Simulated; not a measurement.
LaSb:

```
CELL_PARAMETERS angstrom
0.00000 3.24500 3.24500
3.24500 0.00000 3.24500
3.24500 3.24500 0.00000
ATOMIC_POSITIONS crystal
La 0.00000 0.00000 0.00000
Sb 0.50000 0.50000 0.50000
```

```yaml
Program: an electronic-structure code
Task: relaxation of cell and atoms
Functional: r2SCAN
Potentials_or_basis: built-in PAW
Cutoff: "500 eV (not typed: the program's choice for these potentials)"
k_mesh: 7 × 7 × 7
Occupations: fermi-dirac, width 0.05 eV
Spin: no spin polarisation
Hubbard_terms: La f U = 5 eV
```

At the start: volume 34.17 Å³/atom.

Problem. Where does the relaxation end?

Solution. It ends after 5 steps and the volume is 35.56 Å³/atom (+4.1 %); space group Fm-3m (No. 225, to 0.05 Å).

Step by step:
```tsv
step	energy change (eV)	largest force (eV/Å)	volume (Å³)
1	0.0000	0.0000	68.34
2	-0.0084	0.0000	73.34
3	-0.0197	0.0000	71.27
4	-0.0197	0.0000	71.13
5	-0.0201	0.0000	71.13
```

Final structure:
```
La Sb
1.0
     0.00000    3.28855    3.28855
     3.28855    0.00000    3.28855
     3.28855    3.28855    0.00000
La Sb
1 1
Direct
  0.00000 0.00000 0.00000
  0.50000 0.50000 0.50000
```

Caveat: the magnetic or orbital state may not be the lowest; the plane-wave basis is chosen anew once the cell has moved, so the energies of steps on either side of that aren't comparable; U without spin polarisation on a metal has little footing; the PAW data sets come from PBE, with cores solved anew for the run's functional, which leaves a small shift of forces and pressure; the U is typed as a test and isn't derived for this compound.

Cost: the r2SCAN+U cell relaxation behind this (2 atoms in its input) took 17 s on 2 threads of Arm Neoverse V1, with a peak memory of 0.61 GiB. Launch command: `dft run input.yaml --threads 2 --pin off --max-ram 5632MiB --backend cpu --events-out ev --progress --plain --runs-dir out`. The host was shared with other jobs. The program was a development build.
